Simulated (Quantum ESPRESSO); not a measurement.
TaRu: single point with PBE

The system is TaRu.

```
Ta Ru
1.0
     3.05300    0.00000    0.00000
     0.00000    3.05300    0.00000
     0.00000    0.00000    3.38900
Ta Ru
1 1
Direct
  0.50000 0.50000 0.50000
  0.00000 0.00000 0.00000
```

```yaml
Program: Quantum ESPRESSO 7.5
Task: single point
Functional: PBE
Potentials_or_basis: SSSP 1.3 efficiency PBE
Cutoff: 816 eV
Density_cutoff: 5987 eV
k_mesh: 9 × 9 × 8
Occupations: fermi-dirac, width 0.05 eV
Spin: no spin polarisation
Mixing_beta: 0.5
Most_SCF_iterations: 120
SCF_threshold: 4e-10 Ry
```

```json
{
 "Pressure": "2.9 GPa",
 "Band gap on the k mesh": "none (metal or under the smearing width)"
}
```

Stress tensor (GPa, compression positive):
```
2.63 0.00 0.00
0.00 2.63 0.00
0.00 0.00 3.36
```

Levels at points of the mesh, in eV from the Fermi level:
| k point | band 11 | band 12 | band 13 | band 14 | band 15 | band 16 | band 17 | band 18 |
| --- | --- | --- | --- | --- | --- | --- | --- | --- |
| (0.00, 0.00, 0.00) | -5.67 | -2.41 | -2.41 | -1.56 | 0.41 | 1.75 | 4.29 | 4.39 |
| (0.00, 0.00, -0.50) | -3.93 | -2.54 | -1.88 | -1.88 | -0.90 | 0.01 | 0.79 | 0.79 |

Wall time 35 s on 1 thread of Arm Neoverse V2 (shared host), peak memory 0.28 GiB.

Spin-orbit coupling is left out, which matters for the levels of Ta.
